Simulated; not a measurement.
Ta2Se: computed properties

Computed with DFT PBEsol, scalar-relativistic, plane waves, PAW.

Settings: cutoff 420 eV, Γ-centred mesh 10×10×4 on the computed 6-atom cell, Gaussian smearing of 0.10 eV; no spin polarisation.

The structure is relaxed at this level of theory with its symmetry kept. Whether it is the stable form of this composition wasn't checked.

Space group P4/nmm:1 (No. 129). a = 3.358 Å, b = 3.358 Å, c = 9.848 Å, α = 90.00°, β = 90.00°, γ = 90.00°
| atom | site | symmetry | x | y | z |
| --- | --- | --- | --- | --- | --- |
| Ta | 2c | 4mm | 0.5000 | 0.0000 | 0.7585 |
| Ta | 2c | 4mm | 0.5000 | 0.0000 | 0.0762 |
| Se | 2c | 4mm | 0.5000 | 0.0000 | 0.3636 |

Formation energy from the elements' standard states (uncorrected)?

-0.484 eV/atom.

Density of states at the Fermi level?

3.38 states/eV per cell.

Löwdin character within 0.5 eV of the Fermi level?

Ta 5d 83 %, Se 4p 8 %, unprojected 4 %.

Bader charges (e)?

Ta (2 in the cell) 0.64, Ta (2 in the cell) 0.24, Se (2 in the cell) -0.88.

Spin-orbit coupling is left out, which matters for the bands of heavy elements.

Cost: 8 of the runs behind this needed 4.1 to 85 s of wall time each (median 63 s), on 1 to 2 threads of Arm Neoverse V1 or Arm Neoverse V2 (where recorded). Some hosts were shared with other jobs. The program was a development build.
